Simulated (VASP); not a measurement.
# FeHO2 (Pnma) in VASP: electric field gradients with PBEsol+U

Aim: the electric field gradients of FeHO2 with PBEsol+U.

Program: VASP 6.6.1. These are calculated values, not measurements. Logs are shortened: lines on timing, memory, paths and dates and some standing lists are left out, and cuts for length are marked.

**1. The structure**

The structure is orthorhombic, space group Pnma (No. 62). The conventional cell has a = 9.951 Å, b = 3.018 Å, c = 4.598 Å, α = 90.00°, β = 90.00°, γ = 90.00°. Fe (site symmetry m) is surrounded by 6 O at 1.93 to 2.11 Å. Around H (site symmetry m) lie 1 O at 0.88 Å. O (site symmetry m) is surrounded by 1 H at 1.90 Å and 3 Fe at 1.93 to 1.96 Å. O (site symmetry m) is surrounded by 1 H at 0.88 Å.

**2. Electric field gradients, PBEsol+U, collinear spin, ferromagnetic start**

Input file INCAR:

```
SYSTEM = FeHO2
PREC = Accurate
ENCUT = 600
EDIFF = 1E-7
ISMEAR = -1
SIGMA = 0.05
LREAL = .False.
LASPH = .True.
NELM = 150
ALGO = Normal
ISIF = 2
LWAVE = .False.
LCHARG = .False.
ISPIN = 2
MAGMOM = 5 5 5 5 0 0 0 0 0 0 0 0 0 0 0 0
LORBIT = 11
LMAXMIX = 4
LDAU = .True.
LDAUTYPE = 2
LDAUL = 2 -1 -1
LDAUU = 4 0 0
LDAUJ = 0 0 0
LDAUPRINT = 1
GGA = PS
LEFG = .True.
```

Input file KPOINTS:

```
Automatic mesh
0
Gamma
  4 11 7
  0 0 0
```

Input file POSCAR:

```
FeHO2
1.0
    9.9510000000      0.0000000000      0.0000000000
    0.0000000000      3.0178000000      0.0000000000
    0.0000000000      0.0000000000      4.5979000000
Fe H O
4 4 8
Direct
    0.8536570000      0.2500000000      0.0489300000
    0.1463430000      0.7500000000      0.9510700000
    0.6463430000      0.7500000000      0.5489300000
    0.3536570000      0.2500000000      0.4510700000
    0.0820000000      0.2500000000      0.3790000000
    0.9180000000      0.7500000000      0.6210000000
    0.4180000000      0.7500000000      0.8790000000
    0.5820000000      0.2500000000      0.1210000000
    0.1991400000      0.2500000000      0.7057000000
    0.8008600000      0.7500000000      0.2943000000
    0.3008600000      0.7500000000      0.2057000000
    0.6991400000      0.2500000000      0.7943000000
    0.0529800000      0.2500000000      0.1987000000
    0.9470200000      0.7500000000      0.8013000000
    0.4470200000      0.7500000000      0.6987000000
    0.5529800000      0.2500000000      0.3013000000
```

Potentials or basis: VASP PAW PBE potentials, release 64 (Fe_sv, H, O).

Launch:

```sh
$ cat potpaw_PBE.64/Fe_sv/POTCAR potpaw_PBE.64/H/POTCAR potpaw_PBE.64/O/POTCAR > POTCAR
$ mpirun -np 1 vasp_std > vasp.out
```

OUTCAR:

```text
SYSTEM = FeHO2
   PREC = Accurate
   ENCUT = 600
   EDIFF = 1E-7
   ISMEAR = -1
   LREAL = .False.
   LASPH = .True.
   NELM = 150
   ISIF = 2
   ISPIN = 2
   LORBIT = 11
   GGA = PS

 ion  position               nearest neighbor table
   1  0.854  0.250  0.049-  12 1.93  10 1.96  10 1.96  13 2.10  14 2.11  14 2.11
   2  0.146  0.750  0.951-  11 1.93   9 1.96   9 1.96  14 2.10  13 2.11  13 2.11
   3  0.646  0.750  0.549-  10 1.93  12 1.96  12 1.96  15 2.10  16 2.11  16 2.11
   4  0.354  0.250  0.451-   9 1.93  11 1.96  11 1.96  16 2.10  15 2.11  15 2.11
   5  0.082  0.250  0.379-  13 0.88
   6  0.918  0.750  0.621-  14 0.88
   7  0.418  0.750  0.879-  15 0.88
   8  0.582  0.250  0.121-  16 0.88
   9  0.199  0.250  0.706-   4 1.93   2 1.96   2 1.96
  10  0.801  0.750  0.294-   3 1.93   1 1.96   1 1.96
  11  0.301  0.750  0.206-   2 1.93   4 1.96   4 1.96
  12  0.699  0.250  0.794-   1 1.93   3 1.96   3 1.96
  13  0.053  0.250  0.199-   5 0.88   1 2.10   2 2.11   2 2.11
  14  0.947  0.750  0.801-   6 0.88   2 2.10   1 2.11   1 2.11
  15  0.447  0.750  0.699-   7 0.88   3 2.10   4 2.11   4 2.11
  16  0.553  0.250  0.301-   8 0.88   4 2.10   3 2.11   3 2.11

  LATTYP: Found a simple orthorhombic cell.
 ALAT       =     3.0178000000
 B/A-ratio  =     1.5235933461
 C/A-ratio  =     3.2974352177

  Lattice vectors:

 A1 = (   0.0000000000,   3.0178000000,   0.0000000000)
 A2 = (   0.0000000000,   0.0000000000,   4.5979000000)
 A3 = (   9.9510000000,   0.0000000000,   0.0000000000)

Analysis of symmetry for initial positions (statically):
=====================================================================
 Subroutine PRICEL returns:
 Original cell was already a primitive cell.

 Routine SETGRP: Setting up the symmetry group for a
 simple orthorhombic supercell.

 Subroutine GETGRP returns: Found  8 space group operations
 (whereof  2 operations were pure point group operations)
 out of a pool of  8 trial point group operations.

The static configuration has the point symmetry S_2 .
 The point group associated with its full space group is D_2h.

Analysis of symmetry for dynamics (positions and initial velocities):
=====================================================================
 Subroutine PRICEL returns:
 Original cell was already a primitive cell.

 Routine SETGRP: Setting up the symmetry group for a
 simple orthorhombic supercell.

 Subroutine GETGRP returns: Found  8 space group operations
 (whereof  2 operations were pure point group operations)
 out of a pool of  8 trial point group operations.

The dynamic configuration has the point symmetry S_2 .
 The point group associated with its full space group is D_2h.
[... 3870 lines left out ...]
      1.45626      2.26335      4.37292        -0.265133     -0.000000     -0.169277
      6.43176      2.26335      2.52393        -0.265133      0.000000      0.169277
      3.51924      0.75445      2.07397         0.265133      0.000000     -0.169277
      0.81598      0.75445      1.74260         2.374048     -0.000000      7.160076
      9.13502      2.26335      2.85530        -2.374048     -0.000000     -7.160076
[... 8 lines left out ...]
      4.44830      2.26335      3.21255         2.314325     -0.000000     -6.967572
      5.50270      0.75445      1.38535        -2.314325     -0.000000      6.967572
 -----------------------------------------------------------------------------------
    total drift:                                0.000000      0.000000     -0.000000

  FREE ENERGIE OF THE ION-ELECTRON SYSTEM (eV)
  ---------------------------------------------------
  free  energy   TOTEN  =       -99.7850624201 eV

  energy  without entropy=      -99.7850618953  energy(sigma->0) =      -99.78506216

 Electric field gradients (V/A^2)
---------------------------------------------------------------------
 ion       V_xx      V_yy      V_zz      V_xy      V_xz      V_yz
---------------------------------------------------------------------
   1      12.302   -11.480    -0.822     0.000   -14.508     0.000
   2      12.302   -11.480    -0.822    -0.000   -14.508     0.000
   3      12.302   -11.480    -0.822     0.000    14.508     0.000
   4      12.302   -11.480    -0.822     0.000    14.508     0.000
   5     -26.407   -38.744    65.151    -0.000    34.793    -0.000
   6     -26.407   -38.744    65.151     0.000    34.793     0.000
[... 8 lines left out ...]
  15     -20.853   -38.757    59.610    -0.000   -26.176    -0.000
  16     -20.853   -38.757    59.610    -0.000   -26.176     0.000
---------------------------------------------------------------------

 Electric field gradients after diagonalization (V/A^2)
 (convention: |V_zz| > |V_xx| > |V_yy|)
----------------------------------------------------------------------
 ion       V_xx      V_yy      V_zz     asymmetry (V_yy - V_xx)/ V_zz
----------------------------------------------------------------------
   1     -11.480   -10.183    21.663       0.060
   2     -11.480   -10.183    21.663       0.060
   3     -11.480   -10.183    21.663       0.060
   4     -11.480   -10.183    21.663       0.060
   5     -38.744   -38.128    76.872       0.008
   6     -38.744   -38.128    76.872       0.008
[... 8 lines left out ...]
  15     -38.757   -28.619    67.376       0.150
  16     -38.757   -28.619    67.376       0.150
----------------------------------------------------------------------

           NMR quadrupolar parameters

 Cq : quadrupolar parameter    Cq=e*Q*V_zz/h
 eta: asymmetry parameters     (V_yy - V_xx)/ V_zz
 Q  : nuclear electric quadrupole moment in mb (millibarn)
----------------------------------------------------------------------
 ion       Cq(MHz)       eta       Q (mb)
----------------------------------------------------------------------
   1       0.052       0.060       1.000
   2       0.052       0.060       1.000
   3       0.052       0.060       1.000
   4       0.052       0.060       1.000
   5       0.186       0.008       1.000
   6       0.186       0.008       1.000
[... 8 lines left out ...]
  15       0.163       0.150       1.000
  16       0.163       0.150       1.000
----------------------------------------------------------------------

 total charge

# of ion       s       p       d       tot
------------------------------------------
    1        2.147   6.043   5.191  13.380
    2        2.147   6.043   5.191  13.380
    3        2.147   6.043   5.191  13.380
    4        2.147   6.043   5.191  13.380
    5        0.720   0.237   0.000   0.957
    6        0.720   0.237   0.000   0.957
[... 8 lines left out ...]
   15        1.557   3.669   0.000   5.226
   16        1.557   3.669   0.000   5.226
--------------------------------------------------
tot         23.893  53.736  20.763  98.392

 magnetization (x)

# of ion       s       p       d       tot
------------------------------------------
    1        0.016   0.018   4.123   4.156
    2        0.016   0.018   4.123   4.156
    3        0.016   0.018   4.123   4.156
    4        0.016   0.018   4.123   4.156
    5        0.003   0.006   0.000   0.009
    6        0.003   0.006   0.000   0.009
[... 8 lines left out ...]
   15        0.018   0.168   0.000   0.186
   16        0.018   0.168   0.000   0.186
--------------------------------------------------
tot          0.231   2.117  16.490  18.838
```

Run time: 45 min. Hardware: 1 thread of Intel Xeon Platinum 8488C (Sapphire Rapids), shared host; peak memory 1.2 GiB.

Results:

```
Free energy                                           : -99.7851 eV
Pressure                                              : 11.9 GPa
Largest force                                         : 7.543 eV/Å
Band gap on the k mesh                                : 1.22 eV, indirect (least direct gap 1.24 eV)
Net moment                                            : 20.00 μB per cell
Site moments                                          : Fe +4.16; H +0.01; O +0.36, +0.19 μB
Valence electrons inside the program's atomic spheres : Fe 13.38; H 0.96; O 5.04, 5.23
```

Forces in eV/Å, atoms in the order of the input:
```
Fe   0.265  0.000  0.169
Fe  -0.265  0.000 -0.169
Fe  -0.265  0.000  0.169
Fe   0.265  0.000 -0.169
H    2.374  0.000  7.160
H   -2.374  0.000 -7.160
H   -2.374  0.000  7.160
H    2.374  0.000 -7.160
O   -0.187  0.000  0.017
O    0.187  0.000 -0.017
O    0.187  0.000  0.017
O   -0.187  0.000 -0.017
O   -2.314  0.000 -6.968
O    2.314  0.000  6.968
O    2.314  0.000 -6.968
O   -2.314  0.000  6.968
```

Stress tensor (GPa, compression positive):
```
 4.50  0.00  0.00
 0.00  1.64  0.00
 0.00  0.00 29.52
```

Levels at points of the mesh, in eV from the valence-band top:
Spin up:
| k point | band 66 | band 67 | band 68 | band 69 | band 70 | band 71 |
| --- | --- | --- | --- | --- | --- | --- |
| (0.00, 0.00, 0.00) | -0.15 | -0.13 | 0.00 | 4.01 | 6.48 | 6.60 |
| (0.50, 0.00, 0.00) | -0.31 | -0.14 | -0.14 | 4.85 | 4.85 | 8.13 |
Spin down:
| k point | band 44 | band 45 | band 46 | band 47 | band 48 | band 49 | band 50 | band 51 | band 52 | band 53 |
| --- | --- | --- | --- | --- | --- | --- | --- | --- | --- | --- |
| (0.00, 0.00, 0.00) | -2.12 | -1.54 | -1.51 | -1.38 | -0.84 | 1.24 | 1.33 | 1.38 | 1.54 | 1.61 |
| (0.50, 0.00, 0.00) | -2.28 | -1.76 | -1.76 | -1.11 | -1.11 | 1.30 | 1.30 | 1.48 | 1.48 | 1.63 |

Electric field gradients, principal values (V/Å²):
| atom | Vxx | Vyy | Vzz |
| --- | --- | --- | --- |
| 1 Fe | -10.183 | -11.480 | 21.663 |
| 2 Fe | -10.183 | -11.480 | 21.663 |
| 3 Fe | -10.183 | -11.480 | 21.663 |
| 4 Fe | -10.183 | -11.480 | 21.663 |
| 5 H | -38.128 | -38.744 | 76.872 |
| 6 H | -38.128 | -38.744 | 76.872 |
| 7 H | -38.128 | -38.744 | 76.872 |
| 8 H | -38.128 | -38.744 | 76.872 |
| 9 O | 6.342 | 16.560 | -22.903 |
| 10 O | 6.342 | 16.560 | -22.903 |
| 11 O | 6.342 | 16.560 | -22.903 |
| 12 O | 6.342 | 16.560 | -22.903 |
| 13 O | -28.619 | -38.757 | 67.376 |
| 14 O | -28.619 | -38.757 | 67.376 |
| 15 O | -28.619 | -38.757 | 67.376 |
| 16 O | -28.619 | -38.757 | 67.376 |

Eigenvalues of the final occupation matrices:
```tsv
site	spin	trace	eigenvalues
site 1 d	1	4.67	0.92 0.92 0.92 0.95 0.95
site 1 d	2	0.54	0.04 0.06 0.07 0.18 0.19
site 2 d	1	4.67	0.92 0.92 0.92 0.95 0.95
site 2 d	2	0.54	0.04 0.06 0.07 0.18 0.19
site 3 d	1	4.67	0.92 0.92 0.92 0.95 0.95
site 3 d	2	0.54	0.04 0.06 0.07 0.18 0.19
site 4 d	1	4.67	0.92 0.92 0.92 0.95 0.95
site 4 d	2	0.54	0.04 0.06 0.07 0.18 0.19
```

Caveat: the PAW data sets were made with another functional, which shifts forces and pressure a little; an odd mesh through Γ misses points on the zone boundary, where band edges often lie; only a ferromagnetic start was run, and an antiferromagnetic order may lie lower in energy.
